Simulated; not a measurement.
CsCl (Pm-3m) from a database structure, relaxed with r2SCAN. The symmetry is Pm-3m (No. 221, cubic); a = 4.137 Å in the conventional setting, 35.40 Å³ an atom. Cs is surrounded by 8 Cl at 3.58 Å; Cl is surrounded by 8 Cs at 3.58 Å.

The axes x, y and z are those of this cell:
```yaml
crystal:
  lattice:
    - [4.13683, 0.00000, 0.00000]
    - [0.00000, 4.13683, 0.00000]
    - [0.00000, 0.00000, 4.13683]
  atoms:
    - { symbol: Cs, position: [0.00000, 0.00000, 0.00000] }
    - { symbol: Cl, position: [0.50000, 0.50000, 0.50000] }
```

Unstrained: With PBE the gap is 5.226 eV and direct, at Γ. r2SCAN gives a direct gap of 5.911 eV at Γ. With HSE06 the gap is 6.540 eV and direct, at Γ. Meshes: PBE 6×6×6, r2SCAN 6×6×6, HSE06 4×4×4. Strains are changes of length per length. After each strain the atoms were relaxed again with r2SCAN within the symmetry that the strain leaves, so tilts or polar shifts that break it weren't tested; points keep the names that they have in the unstrained zone. Spin-unpolarised throughout; all numbers are computed.

(1) Apply isotropic +0.36 % on every length. How far does the gap move, against the unstrained cell?

(2) Apply uniaxial -3.27 % along y, other directions held. How far does the gap move, against the unstrained cell?

Results:

(1) PBE: the gap goes from 5.226 to 5.178 eV (-0.048 eV). r2SCAN: the gap goes from 5.911 to 5.920 eV (+0.009 eV). HSE06: the gap goes from 6.540 to 6.488 eV (-0.052 eV). The r2SCAN energy rises by 0.1 meV an atom.

(2) PBE: the gap goes from 5.226 to 5.252 eV (+0.026 eV); with r2SCAN the top three valence levels at Γ, degenerate before, become 1+2 from the top over 108 meV. r2SCAN: the gap goes from 5.911 to 5.757 eV (-0.154 eV). HSE06: the gap goes from 6.540 to 6.541 eV (+0.001 eV). The r2SCAN energy rises by 5.0 meV an atom.

The runs are scalar-relativistic, without spin-orbit coupling.

The meshes of the hybrids are coarse, so their gaps aren't converged to the digits shown.

The splittings at Γ are without spin-orbit coupling, which regroups them where it is of like size or larger.

Wall times with 2 atoms in the input: PBE single point (3 runs), 0.54 to 2.4 s each; r2SCAN single point (3 runs), 1.2 to 5.2 s each; HSE06 single point (3 runs), 12 to 37 s each. They ran on 4 threads of AMD EPYC 7571 or Arm Neoverse V2. Launch command: `dft run input.yaml --threads 4 --pin off --max-ram 5529MiB --backend cpu --events-out ev --progress --plain --runs-dir out`. Each time covers all that its run computed. The hosts were shared, and the program was a development build.
